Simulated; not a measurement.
Input for the program (plane-wave DFT, PAW):

```yaml
crystal:
  lattice:
    - [0.0, 2.6772622391, 2.6782569946]
    - [2.6750002118, 0.0, 2.6782569946]
    - [2.6750002118, 2.6772622391, 0.0]
  atoms:
    - { symbol: Tl, position: [0.0, 0.0, 0.0] }
    - { symbol: F, position: [0.5, 0.5, 0.5] }
basis:
  ecutwfc: 420
kpoints:
  mp_grid: { grid: [10, 10, 10] }
hamiltonian:
  xc: lda
scf:
  occupations: { method: gaussian, width: 0.02 }
output:
  forces: true
  stress: true
  eigenvalues: true
  write_density: true
  write_potential: true
  elf: true
  volumetric_format: npy
relax:
  adjacent_minimum: "off"
  f_tol: 0.01
  max_steps: 30
  cell: { stress_tol: 0.1, fix: [volume] }
```

Command:
```bash
dft run input.yaml --threads 1 --pin off --max-ram 2560MiB --backend cpu --events-out ev --progress --plain --runs-dir out
```

Computed with DFT LDA, scalar-relativistic, plane waves, PAW.

From the run's log, abridged (final results; tables in files aren't shown):

```
SCF 2 converged in 5 iterations: F = -11940.710973 eV  dr2 = 5.63e-12
SCF converged after 5 iterations
Free energy (F): -11940.710973 eV
Harris-Foulkes:  -11940.710973 eV  (|F-HF|=0.00e0)
Internal energy: -11940.710973 eV  (E = F + TS)
E sigma→0 (E₀):  -11940.710973 eV
Fermi energy:    7.597373 eV
--- Per-component energies (eV) ---
  E_band       = -27.881493
  E_kinetic    = 537.253323
  E_local      = -1428.200774  (includes V_loc(G=0)·N_el)
  E_nonlocal   = 397.984396
  E_hartree    = 524.016595
  E_xc         = -307.648841
  E_vxc        = -244.728724  (∫ρ·V_xc dr)
  E_paw        = -10053.202693  (= ΣΔE_a)
  E_vpaw       = -338.224937  (= ΣTr[D̂ρ^β])
  E_aug_tail   = 0.002033  (compensation charges beyond the density's cutoff)
  E_ewald      = -1610.886701
  E_core_change = -0.028309  (= ΣΔE_core)
  E_smearing   =  0.000000  (= −TS)
--- Forces (eV/Å), atoms counted from 1 ---
  atom   1  Tl     0.00000000     0.00000000     0.00000000
  atom   2  F      0.00000000     0.00000000     0.00000000
--- Stress (GPa, compression-positive) ---
        1.643233       0.000000       0.000000
        0.000000       1.583346       0.000000
        0.000000       0.000000       1.557210
  P = ⅓ Tr σ = 1.5946 GPa (15.946 kbar)
--- Band table (eV; the first three rows and the last of 171) ---
  k-point 0: bands = ["-14.6054", "-2.7688", "-2.7685", "-2.7680", "-2.6226", "-2.6209", "1.3585", "3.5516", "3.5540", "3.5551", "17.3628", "17.3686", "17.3818", "18.7780"]
  k-point 1: bands = ["-14.5937", "-2.7736", "-2.7573", "-2.7568", "-2.6362", "-2.6348", "1.2537", "3.5914", "3.5933", "3.8022", "15.7879", "16.9134", "16.9252", "18.4584"]
  k-point 2: bands = ["-14.5632", "-2.7941", "-2.7573", "-2.7564", "-2.6408", "-2.6403", "1.0744", "3.6933", "3.6942", "4.4136", "13.3586", "16.0202", "16.0331", "18.3195"]
  k-point 170: bands = ["-14.4952", "-2.9289", "-2.5744", "-2.5058", "-2.4790", "-2.4779", "2.2251", "3.1337", "3.1379", "4.2440", "10.5793", "14.1195", "14.1250", "15.6444"]
--- Relaxed structure (1 steps of the walk, 1 accepted, 1 SCFs on fresh bases) ---
  F+E_penalty+E_count = -11940.71097279 eV   max|allowed force component| = 4.891e-29 eV/Å   (the final SCF, on the basis selected at the relaxed cell)
  cell:  # Å, volume = 38.3616 Å³
    - [0.0, 2.6772622391, 2.6782569946]
    - [2.6750002118, 0.0, 2.6782569946]
    - [2.6750002118, 2.6772622391, 0.0]
  atoms:
    - { symbol: Tl, position: [0.0, 0.0, 0.0] }
    - { symbol: F, position: [0.49999999, 0.49999999, 0.50000000] }
```

The relaxation met its thresholds.

Time: 13 s on 1 thread of Arm Neoverse V1, on a shared host, peak memory 0.37 GiB.

Spin–orbit coupling is left out, which can shift energies with elements as heavy as these.